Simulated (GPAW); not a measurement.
The system is TaC.

```xyz
2
Lattice="0.0000 2.2230 2.2230 2.2230 0.0000 2.2230 2.2230 2.2230 0.0000" Properties=species:S:1:pos:R:3 pbc="T T T"
Ta    0.0000    0.0000    0.0000
C     2.2230    2.2230    2.2230
```

- Program: GPAW 26.7.0
- Task: relaxation of cell and atoms
- Functional: BLYP
- Potentials or basis: PAW data sets generated in the run's folder for this functional
- Cutoff: 800 eV
- Basis: pw
- k mesh: 10 × 10 × 10
- Occupations: fermi-dirac, width 0.05 eV
- Spin: no spin polarisation

At the start: pressure 15.6 GPa; volume 10.99 Å³/atom.

Task: Where does the relaxation end?

Result: Over 4 steps the energy falls by 25.5 meV/atom and the volume is 11.52 Å³/atom (+4.8 %); space group Fm-3m (No. 225, to 0.05 Å).

Step by step:
```
step  energy change (eV)  largest force (eV/Å)  pressure (GPa)  volume (Å³)
   1              0.0000                0.0000           15.59        21.97
   2             -0.0373                0.0000            7.64        22.48
   3             -0.0509                0.0000            0.37        23.00
   4             -0.0510                0.0000            0.01        23.03
```

Final structure:
```cif
data_structure
_symmetry_space_group_name_H-M 'P 1'
_symmetry_Int_Tables_number 1
_cell_length_a 3.1936
_cell_length_b 3.1936
_cell_length_c 3.1936
_cell_angle_alpha 60.000
_cell_angle_beta 60.000
_cell_angle_gamma 60.000
_cell_volume 23.03
loop_
_atom_site_label
_atom_site_type_symbol
_atom_site_fract_x
_atom_site_fract_y
_atom_site_fract_z
_atom_site_occupancy
Ta1 Ta 0.00000 0.00000 0.00000 1
C1 C 0.50000 0.50000 0.50000 1
```

Caveat: the real-space grid changes only in steps as the cell moves.

The BLYP cell relaxation behind this (2 atoms in its input) needed 78 s of wall time on one thread of Arm Neoverse V1. The host was shared with other jobs.
